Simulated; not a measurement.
## ZrO$_{2}$: the gap from level to level

A database entry relaxed whole under r2SCAN at zero pressure (P2_1/c, No. 14):

```xyz
12
Lattice="5.1534 0.0000 -0.0111 0.0000 5.2251 0.0000 -0.8598 0.0000 5.2620" Properties=species:S:1:pos:R:3 pbc="T T T"
Zr    1.2423    0.2204    1.1011
Zr    3.4812    2.8329    1.5188
Zr    3.0513    5.0047    4.1497
Zr    0.8124    2.3922    3.7321
O     1.9070    3.9567    2.5081
O     2.8165    1.3441    0.1118
O     2.3866    1.2684    2.7428
O     1.4771    3.8809    5.1391
O     0.0575    1.7380    1.8141
O     4.6660    4.3505    0.8058
O     4.2360    3.4871    3.4368
O    -0.3724    0.8745    4.4451
```

Its volume is 11.80 Å³ an atom, +0.6 % against the entry's 11.73, a cell as deposited in COD (2002).

Single points on this cell with plane-wave PAW DFT (r2SCAN 500 eV, hybrids 420 eV; fermi-dirac occupations of width 0.020 eV; no moments): r2SCAN on a 4×4×4 Γ-centred mesh; HSE06 on a 2×2×2 Γ-centred mesh; PBE0 on a 2×2×2 Γ-centred mesh.

Q: What does each level give for gap and charges?

A: The runs give:

```csv
level,"gap (eV), or kind",pressure (GPa),Bader charge of Zr (e),Bader charge of O (e)
r2SCAN,4.16,0.0,+2.68,-1.34
HSE06,5.22,-2.4,+2.73,-1.37
PBE0,5.98,-2.3,+2.74,-1.37
```

Under r2SCAN the gap is 4.16 eV, over mesh and band path. HSE06 moves it by +1.06 eV and PBE0 by +1.82 eV; PBE0 keeps its exact exchange at long range, which widens the gap over HSE06's by 0.77 eV on their common mesh. The charge on Zr goes from +2.68 to +2.73 e under HSE06.

Caveats: the relaxation kept the start's symmetry; HSE06 is read on its mesh and at the zone's corners, PBE0 on its mesh alone; hybrid pressures are good to a few tenths of a GPa; pressure is positive in compression.

Time and hardware: 4 timed runs behind this (inputs of 12 atoms) needed 36 to 63 s of wall time each, on 4 threads of Intel Xeon Platinum 8488C (Sapphire Rapids). Launch command: `dft run input.yaml --threads 4 --pin off --max-ram 10240MiB --backend cpu --events-out ev --progress --plain --runs-dir out`. The hosts were shared, so the times are rough. The program was a development build.
